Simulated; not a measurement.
# TiSeS (P3m1): reference runs

Reference runs on TiSeS: the cell as given and a disturbed copy.

Everything below comes from runs of the program. Logs are shortened: lines on timing, memory, paths and dates and some standing lists are left out, and cuts for length are marked.

### Step 1. Starting point

Symmetry: P3m1, No. 156, trigonal system. Conventional cell: a = 3.488 Å, b = 3.488 Å, c = 6.182 Å, α = 90.00°, β = 90.00°, γ = 120.00°. Se (site symmetry 3m) has 3 Ti at 2.57 Å as nearest neighbours. Ti (site symmetry 3m) is surrounded by 3 S at 2.41 Å and 3 Se at 2.57 Å. Around S (site symmetry 3m) lie 3 Ti at 2.41 Å.

The cell comes from a database or a generator and needn't be the stable form of this composition.

### Step 2. Single point, PBEsol

File input.yaml:

```yaml
crystal:
  lattice:
    - [3.4882679803, 0.0, 0.0]
    - [-1.7441339901, 3.0209286861, 0.0]
    - [0.0, 0.0, 6.18189375]
  atoms:
    - { symbol: Se, position: [0.6666666667, 0.3333333333, 0.24321068] }
    - { symbol: Ti, position: [0.3333333333, 0.6666666667, 0.9859768] }
    - { symbol: S, position: [0.0, 0.0, 0.77081351] }
kpoints:
  mp_grid: { grid: [9, 9, 5] }
scf:
  occupations: { method: fermi_dirac, width: 0.05 }
hamiltonian:
  xc: pbesol
  pseudopotentials: { kind: all_electron, lapw: { basis_error: 0.001 } }
output:
  forces: true
  stress: true
  eigenvalues: true
  populations: true
```

Potentials or basis: all-electron LAPW, scalar-relativistic.

Launch:

```
dft run input.yaml --threads 2 --pin off --max-ram 8192MiB --backend cpu --events-out ev --progress --plain --runs-dir out
```

Output:

```text
Warning: RAYON_NUM_THREADS=2 ignored (pool sized by the plan → 2); use --threads N
Se: projections on atomic orbitals take those of the free atom 1s2 2s2 2p6 3s2 3p6 3d10 4s2 4p4, of charge +0.00 (hamiltonian.pseudopotentials.projection_atoms)
Ti: projections on atomic orbitals take those of the free atom 1s2 2s2 2p6 3s2 3p6 3d2 4s2, of charge +0.00 (hamiltonian.pseudopotentials.projection_atoms)
S: projections on atomic orbitals take those of the free atom 1s2 2s2 2p6 3s2 3p4, of charge +0.00 (hamiltonian.pseudopotentials.projection_atoms)
LAPW: plane waves up to 8.361 Å⁻¹, error target 1.0e-3 eV per atom; small_component_spin mean_spin; S in spheres of 1.123 Å, 14 of its electrons in bands, Dirac shells []; Ti in spheres of 1.290 Å, 12 of its electrons in bands, Dirac shells []; Se in spheres of 1.276 Å, 24 of its electrons in bands, Dirac shells [] (how accurate: hamiltonian.pseudopotentials.lapw.basis_error, Limitations)
Engine: dft, x86_64-unknown-linux-gnu
Pseudopotentials: kind: all_electron
Pseudopotential: Se, LAPW, valence charge 24, lapw/all_electron/scalar/gaussian/Se, Koelling and Harmon's equation, gaussian nucleus
Pseudopotential: Ti, LAPW, valence charge 12, lapw/all_electron/scalar/gaussian/Ti, Koelling and Harmon's equation, gaussian nucleus
Pseudopotential: S, LAPW, valence charge 14, lapw/all_electron/scalar/gaussian/S, Koelling and Harmon's equation, gaussian nucleus
Functional definition: PBEsol
  exchange = pbesol_x
  correlation = pbesol_c
Crystal: 3 atoms, lattice volume = 65.144 Å³
Basis set: ecut = 266.36089807227455 eV, 653 PW (Γ), exchange–correlation at level 2
Bands: 30, of which v1, the nominal top of the filled ones, is band 25 counted from 1 (24 counted from 0)
Symmetry: 6 space group operations
Space group: P3m1 (ITA 156), of the structure as read, at distance tolerance 4.0e-5 Å
k-points: 50 of 405 (time reversal used)
Non-local potential: Se, projectors of the file, none
Non-local potential: Ti, projectors of the file, none
Non-local potential: S, projectors of the file, none
Initial density: superposition of atomic densities (chi_scale 0.1, normalization cell, long waves kept (reshape's long-wave potential 0.12 eV rms))
Initial wavefunctions: plane waves of lowest kinetic energy (no species holds an atomic orbital)
Functional: x = pbesol(κ = 0.804, μ = 0.12345679012345678), c = pbesol(β = 0.046)
iter 1 solved again at ethr=2.78e-3 eV; its pass at ethr=1.00e-1 eV (dr2=1.39e0 eV) is discarded
SCF iter   1: F=—  HF=-100138.266020 eV  |F-HF|=—  |Δ(HF+E_count)|=         —  Δρ=4.00e-2  dr2=1.39e0  ethr=2.78e-3  ⟨swp⟩=2.0  Hψ=10246  notcnv=0
preconditioner: auto → Resta (q_TF=auto, 2.611 Å⁻¹)  ε∞=6.5  [insulator: Δε(μ)=0.211 eV  Ē_g=7.876 eV  σ=0.050 eV  W_gap=0.78  n_scr=22 (ndim 8)  ℏωp=18.4 eV  f_vac=0.096  D(μ)=0.15/eV (n_scr^D=0)  ε∞_Penn≈6.5]
SCF iter   2: F=—  HF=-100138.329477 eV  |F-HF|=—  |Δ(HF+E_count)|=   6.35e-2  Δρ=4.32e-2  dr2=4.51e0  ethr=2.78e-3  ⟨swp⟩=3.0  Hψ=4899  notcnv=0  recentre
preconditioner: auto → LDOS  [metal: Δε(μ)=0.003 eV  Ē_g=6.611 eV  σ=0.050 eV  W_gap=0.01  n_scr=22 (ndim 8)  ℏωp=18.4 eV  f_vac=0.103  D(μ)=1.50/eV (n_scr^D=4)  β→1.0]
SCF iter   3: F=—  HF=-100137.798248 eV  |F-HF|=—  |Δ(HF+E_count)|=   5.31e-1  Δρ=2.37e-2  dr2=4.66e-1  ethr=2.78e-3  ⟨swp⟩=3.0  Hψ=4493  notcnv=0
iter 4 solved again at ethr=1.36e-5 eV; its pass at ethr=9.33e-4 eV (dr2=6.79e-3 eV) is discarded
SCF iter   4: F=—  HF=-100137.627095 eV  |F-HF|=—  |Δ(HF+E_count)|=   1.71e-1  Δρ=3.00e-3  dr2=6.62e-3  ethr=1.36e-5  ⟨swp⟩=2.6  Hψ=7669  notcnv=0
SCF iter   5: F=—  HF=-100137.627023 eV  |F-HF|=—  |Δ(HF+E_count)|=         —  Δρ=4.25e-4  dr2=1.91e-4  ethr=1.32e-5  ⟨swp⟩=3.0  Hψ=4448  notcnv=0
the basis was enlarged: its passes take 195.4 KiB over the memory plan, 2 of 2 planned eigensolver slots
SCF iter   6: F=—  HF=-100137.626964 eV  |F-HF|=—  |Δ(HF+E_count)|=   5.88e-5  Δρ=1.60e-4  dr2=4.96e-5  ethr=3.83e-7  ⟨swp⟩=3.0  Hψ=4604  notcnv=0
SCF iter   7: F=—  HF=-100137.626957 eV  |F-HF|=—  |Δ(HF+E_count)|=   7.23e-6  Δρ=5.17e-5  dr2=4.93e-6  ethr=9.91e-8  ⟨swp⟩=3.0  Hψ=4594  notcnv=0
SCF iter   8: F=-100137.626956 eV  HF=-100137.626956 eV  |F-HF|=5.91e-8  |Δ(HF+E_count)|=   7.74e-7  Δρ=1.50e-5  dr2=9.41e-8  ethr=9.86e-9  ⟨swp⟩=3.0  Hψ=4407  notcnv=0
SCF 1 converged in 8 iterations: F = -100137.626956 eV  dr2 = 9.41e-8
SCF converged after 8 iterations
Free energy (F): -100137.626956 eV
Harris-Foulkes:  -100137.626956 eV  (|F-HF|=5.91e-8)
Internal energy: -100137.622077 eV  (E = F + TS)
E sigma→0 (E₀):  -100137.624517 eV
Entropy (-TS):   -0.004879 eV (-1.626 meV/atom)
Fermi energy:    8.455474 eV
--- Per-component energies (eV) ---
  E_band       = -3055.088575
  E_kinetic    = 101959.750691
  E_xc         = -4151.505682
  E_electrostatic = -197945.867087  (all electrons and nuclei)
  E_smearing   = -0.004879  (= −TS)
  E_closure    = 0.000000  (closes the sum)
  E_atoms      = -100118.485375  (free atoms, spherical and without spin; not in F)
  Σ components = -100137.626956   (vs F -100137.626956, Δ=0.00e0)
  Basis errors (estimates in eV, not in F): energy 3.4e-4 per atom: plane waves 2.9e-4 (1.7e-4 summed), levels above the bands 1.6e-48, relativity 4.3e-8, radial functions 5.0e-5, core shells 6.8e-7; eigenvalues (radial functions only) 1.3e-6; not estimated: angular momenta, meshes, grids; target (lapw.basis_error) 1.0e-3; muffin-tin radii S 1.123 Å, Ti 1.290 Å, Se 1.276 Å
--- Forces (eV/Å), atoms counted from 1 ---
  atom   1  Se     0.00000000    -0.00000000     0.03335543
  atom   2  Ti    -0.00000000    -0.00000000    -0.15315857
  atom   3  S      0.00000000     0.00000000     0.11980280
  max |Σ_I F_I| component: 3.51e-7 eV/Å
--- Stress (GPa, compression-positive) ---
       -3.560864       0.000000      -0.000000
        0.000000      -3.560864      -0.000000
       -0.000000      -0.000000      -1.144174
  P = ⅓ Tr σ = -2.7553 GPa (-27.553 kbar)
--- Band table (eV; the first three rows and the last of 50) ---
  k-point 0: bands = ["-198.6399", "-196.4614", "-141.5153", "-141.5153", "-141.5125", "-138.3177", "-138.3177", "-138.2789", "-48.9573", "-38.7597", "-38.7597", "-38.7327", "-38.7327", "-38.7199", "-25.2925", "-25.2702", "-25.2702", "-5.3364", "-3.9706", "3.3124", "5.6819", "5.6819", "7.9869", "8.7732", "8.7732", "8.8490", "8.8490", "9.3382", "11.9554", "11.9554"]
  k-point 1: bands = ["-198.6399", "-196.4614", "-141.5153", "-141.5153", "-141.5125", "-138.3177", "-138.3177", "-138.2789", "-48.9573", "-38.7597", "-38.7597", "-38.7327", "-38.7327", "-38.7199", "-25.2925", "-25.2702", "-25.2702", "-5.2808", "-4.0651", "3.5831", "5.6882", "5.6882", "7.3536", "8.7412", "8.7412", "8.8469", "8.8469", "9.5519", "12.0110", "12.0110"]
  k-point 2: bands = ["-198.6399", "-196.4614", "-141.5153", "-141.5153", "-141.5125", "-138.3177", "-138.3177", "-138.2789", "-48.9573", "-38.7597", "-38.7597", "-38.7327", "-38.7327", "-38.7199", "-25.2925", "-25.2702", "-25.2702", "-5.1703", "-4.2363", "4.1842", "5.6986", "5.6986", "6.3730", "8.6918", "8.6918", "8.8420", "8.8420", "9.7183", "12.1013", "12.1013"]
  k-point 49: bands = ["-198.6399", "-196.4614", "-141.5153", "-141.5153", "-141.5125", "-138.3177", "-138.3177", "-138.2789", "-48.9472", "-38.7585", "-38.7584", "-38.7333", "-38.7329", "-38.7187", "-25.3454", "-25.3418", "-25.2676", "-3.6465", "-3.5601", "4.0730", "4.2685", "4.4385", "5.5616", "6.1875", "6.2247", "9.4595", "9.7547", "9.8633", "11.5227", "11.9542"]
--- Löwdin populations: 3 sites ---
  site symbol       q [e]
     0     Se     34.2640
     1     Ti     21.2421
     2      S     16.3454
  spilling = 0.002063 (of n_electrons = 72.000000)
```

It took 6.6 s on 2 threads of AMD EPYC 9R45 (Zen 5), shared host; peak memory 0.46 GiB.

What came out:

- Free energy: -100137.6270 eV
- Pressure: -2.8 GPa
- Largest force: 0.153 eV/Å
- Band gap on the k mesh: none (metal or under the smearing width)
- Loewdin charges: Se -0.26; Ti +0.76; S -0.35 e

Forces in eV/Å, atoms in the order of the input:
```
Se   0.000  0.000  0.033
Ti   0.000  0.000 -0.153
S    0.000  0.000  0.120
```

Stress tensor (GPa, compression positive):
```
-3.56  0.00  0.00
 0.00 -3.56  0.00
 0.00  0.00 -1.14
```

Caveat: this functional lacks dispersion, which binds the layers, so the pressure and a relaxed spacing across them are unreliable.

### Step 3. Equation of state, PBEsol

Potentials or basis: all-electron LAPW, scalar-relativistic.

No new run: the results of the series are fitted here.

Results:

```
Equilibrium volume                        : 21.01 Å³/atom
Bulk modulus at fixed shape and positions : 90 GPa
Pressure derivative of the bulk modulus   : 4.1
```

Energy against volume, from the lowest point:
```
volume (Å³/atom)  energy (meV/atom)
          20.412               4.68
          20.846               0.00
          21.280               0.56
          21.715               5.83
          22.149              15.36
          22.583              28.70
          23.017              45.49
```

Caveat: the cell was scaled at fixed shape and fractional positions, which overstates the stiffness of a crystal with free parameters, most of all of layers and chains; this functional lacks dispersion, which binds the layers, so the pressure and a relaxed spacing across them are unreliable.

### Step 4. Single point, PBEsol (atoms moved at random, drawn with an rms of 0.05 Å)

input.yaml, as its differences from that of step 2:

```diff
@@ -6,5 +6,5 @@
   atoms:
-    - { symbol: Se, position: [0.6666666667, 0.3333333333, 0.24321068] }
-    - { symbol: Ti, position: [0.3333333333, 0.6666666667, 0.9859768] }
-    - { symbol: S, position: [0.0, 0.0, 0.77081351] }
+    - { symbol: Se, position: [0.66713, 0.321694, 0.243962] }
+    - { symbol: Ti, position: [0.325148, 0.65687, 0.993458] }
+    - { symbol: S, position: [0.013826, 0.02434, 0.771097] }
 kpoints:
```

Potentials or basis: all-electron LAPW, scalar-relativistic.

Launch:

```
dft run input.yaml --threads 2 --pin off --max-ram 8192MiB --backend cpu --events-out ev --progress --plain --runs-dir out
```

Output:

```text
Warning: RAYON_NUM_THREADS=2 ignored (pool sized by the plan → 2); use --threads N
Se: projections on atomic orbitals take those of the free atom 1s2 2s2 2p6 3s2 3p6 3d10 4s2 4p4, of charge +0.00 (hamiltonian.pseudopotentials.projection_atoms)
Ti: projections on atomic orbitals take those of the free atom 1s2 2s2 2p6 3s2 3p6 3d2 4s2, of charge +0.00 (hamiltonian.pseudopotentials.projection_atoms)
S: projections on atomic orbitals take those of the free atom 1s2 2s2 2p6 3s2 3p4, of charge +0.00 (hamiltonian.pseudopotentials.projection_atoms)
LAPW: plane waves up to 8.533 Å⁻¹, error target 1.0e-3 eV per atom; small_component_spin mean_spin; S in spheres of 1.092 Å, 14 of its electrons in bands, Dirac shells []; Ti in spheres of 1.262 Å, 12 of its electrons in bands, Dirac shells []; Se in spheres of 1.258 Å, 24 of its electrons in bands, Dirac shells [] (how accurate: hamiltonian.pseudopotentials.lapw.basis_error, Limitations)
[... 1 set-up line as earlier in the session ...]
[... 63 lines left out ...]
  k-point 1: bands = ["-198.6769", "-196.4153", "-141.4784", "-141.4731", "-141.4570", "-138.3568", "-138.3509", "-138.3183", "-48.9783", "-38.7984", "-38.7965", "-38.7735", "-38.7713", "-38.7599", "-25.3184", "-25.2905", "-25.2860", "-5.2939", "-4.0409", "3.5869", "5.7021", "5.8191", "7.3790", "8.5335", "8.5708", "8.9261", "8.9867", "9.4957", "11.8868", "12.0756"]
  k-point 2: bands = ["-198.6769", "-196.4153", "-141.4784", "-141.4731", "-141.4570", "-138.3568", "-138.3509", "-138.3183", "-48.9783", "-38.7984", "-38.7965", "-38.7735", "-38.7713", "-38.7599", "-25.3184", "-25.2905", "-25.2860", "-5.1876", "-4.2083", "4.1935", "5.7013", "5.8303", "6.3945", "8.5043", "8.5282", "8.9062", "8.9688", "9.6786", "11.9855", "12.1515"]
  k-point 202: bands = ["-198.6769", "-196.4153", "-141.4784", "-141.4731", "-141.4570", "-138.3568", "-138.3509", "-138.3183", "-48.9701", "-38.7977", "-38.7951", "-38.7737", "-38.7716", "-38.7589", "-25.3795", "-25.3175", "-25.2958", "-4.0419", "-3.6163", "3.6956", "4.3441", "5.2959", "5.6047", "6.6114", "6.9742", "8.8980", "9.8609", "10.1824", "11.2959", "11.8802"]
--- Löwdin populations: 3 sites ---
  site symbol       q [e]
     0     Se     34.2595
     1     Ti     21.2411
     2      S     16.3509
  spilling = 0.002063 (of n_electrons = 72.000000)
```

Wall time 27 s (2 threads of AMD EPYC 9R45 (Zen 5), shared host); peak memory 0.94 GiB.

What came out:

* Free energy: -100137.5841 eV
* Pressure: -2.5 GPa
* Largest force: 0.642 eV/Å
* Band gap on the k mesh: none (metal or under the smearing width)
* Loewdin charges: Se -0.26; Ti +0.76; S -0.35 e

Forces on the atoms (eV/Å):
```
Se  -0.081  0.239  0.309
Ti   0.066  0.211 -0.603
S    0.015 -0.450  0.294
```

Stress tensor (GPa, compression positive):
```
-3.98  0.11 -0.36
 0.11 -2.78  2.39
-0.36  2.39 -0.75
```

### Step 5. Summary

```csv
task,cell,cutoff (eV),gap on the mesh (eV),pressure (GPa),largest force (eV/Å)
single point,as given,266,none,-2.8,0.15
equation of state,as given,-,-,-,-
single point,"atoms moved at random, drawn with an rms of 0.05 Å",277,none,-2.5,0.64
```

Alike in all rows: level PBEsol; potentials or basis all-electron LAPW, scalar-relativistic; no spin polarisation; k mesh 9 × 9 × 5; smearing fermi-dirac 0.05 eV; basis error allowed 0.001 eV/atom.

Caveats: this functional lacks dispersion, which binds the layers, so the pressure and a relaxed spacing across them are unreliable (some runs); the cell was scaled at fixed shape and fractional positions, which overstates the stiffness of a crystal with free parameters, most of all of layers and chains (some runs).

Compare energies only between runs with the same functional and basis.
